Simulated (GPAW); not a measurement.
ZrC:

```
Zr C
1.0
     0.00000    2.36500    2.36500
     2.36500    0.00000    2.36500
     2.36500    2.36500    0.00000
Zr C
1 1
Direct
  0.50000 0.50000 0.50000
  0.00000 0.00000 0.00000
```

- Program: GPAW 26.7.0
- Task: relaxation of cell and atoms
- Functional: RPBE
- Dispersion: D3(BJ)
- Potentials or basis: the program's PAW data sets (release 1.2.1) made for this functional
- Cutoff: 800 eV
- Basis: pw
- k mesh: 10 × 10 × 10
- Occupations: fermi-dirac, width 0.05 eV
- Spin: no spin polarisation

At the start: pressure -33.8 GPa; volume 13.23 Å³/atom.

Problem. Where does the relaxation end?

Solution. Over 4 steps the energy falls by 214.2 meV/atom and the volume is 11.43 Å³/atom (-13.6 %); space group Fm-3m (No. 225, to 0.05 Å).

The path:
| step | energy change (eV) | largest force (eV/Å) | pressure (GPa) | volume (Å³) |
| --- | --- | --- | --- | --- |
| 1 | 0.0000 | 0.0000 | -33.80 | 26.46 |
| 2 | -0.2720 | 0.0000 | -22.66 | 24.92 |
| 3 | -0.4232 | 0.0000 | 4.66 | 22.49 |
| 4 | -0.4284 | 0.0000 | -0.39 | 22.86 |

Final structure:
```
Zr C
1.0
     0.00000    2.25249    2.25249
     2.25249    0.00000    2.25249
     2.25249    2.25249    0.00000
Zr C
1 1
Direct
  0.50000 0.50000 0.50000
  0.00000 0.00000 0.00000
```

Caveat: the real-space grid changes only in steps as the cell moves; the volume moved by -14 % from the deposited cell, more than functionals usually miss; pairwise dispersion overbinds metals, which lowers pressure and volume.

Timing: the RPBE+D3(BJ) cell relaxation behind this (2 atoms in its input) took 98 s of wall time on one thread of Arm Neoverse V1. The host was shared with other jobs.
